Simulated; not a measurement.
# How far is PAW off for LaPt₅?

```
CELL_PARAMETERS angstrom
5.39300 0.00000 0.00000
-2.69650 4.67048 0.00000
0.00000 0.00000 4.38800
ATOMIC_POSITIONS crystal
La 0.00000 0.00000 0.00000
Pt 0.33333 0.66667 0.00000
Pt 0.66667 0.33333 0.00000
Pt 0.50000 0.00000 0.50000
Pt 0.50000 0.50000 0.50000
Pt 0.00000 0.50000 0.50000
```

Atoms are numbered in the order listed.

The geometry is COD entry 1523073, unchecked; take it as a test cell.

Spin polarisation is left out, and whether a magnetic state lies lower isn't shown here.

Spin–orbit coupling is left out, though it moves levels of the heavy atoms by tenths of an eV or more.

Methods: DFT, PBE, PAW with the program's default frozen-core files, scalar-relativistic; DFT, PBE, all-electron PAW with datasets made for the crystal, scalar-relativistic; DFT, PBE, all-electron LAPW, scalar-relativistic.

For PAW: a Γ-centred 8×8×8 k mesh, Fermi–Dirac smearing of 0.08 eV, cutoff 420 eV, no spin polarisation. The crystal-made all-electron datasets (AE datasets) take a cutoff of 300 eV at this cell. LAPW targets a basis error of 1 meV/atom. The runs share mesh, smearing and spin set-up. Plane-wave (PAW) pressures include the program's estimate of the Pulay term.

Stress and pressure are positive in compression.

Spin–orbit coupling is left out, which moves gradients at and beside heavy atoms by some per cent and at worst by a factor of two.

In a metal, gradients converge slowly with the k mesh: the values move by tens of per cent from one mesh to another, at times in sign, so only the comparison on one mesh counts.

Levels count from the Fermi level.

```
                             quantity     PAW  AE datasets    LAPW
                       pressure (GPa)    6.38         6.37    6.37
                      stress xx (GPa)    6.18         6.17    6.18
                      stress zz (GPa)    6.77         6.76    6.76
       highest filled level at A (eV)  -0.046       -0.049  -0.048
         lowest empty level at A (eV)   0.538        0.539   0.539
       highest filled level at K (eV)  -0.489       -0.489  -0.489
         lowest empty level at K (eV)   0.524        0.527   0.527
       highest filled level at L (eV)  -0.250       -0.250  -0.250
         lowest empty level at L (eV)   0.516        0.517   0.517
field gradient Vzz at La1 (10²¹ V/m²)   14.55        14.83       –
field gradient Vzz at Pt2 (10²¹ V/m²)  -12.33       -12.85       –
```

PAW's pressure differs from the LAPW value by about 0.01 GPa or less.

Time and hardware: 3 timed runs behind this (inputs of 6 atoms) needed 31 s to 3.1 min of wall time each, on 2 threads (processor not recorded). The program was a development build.
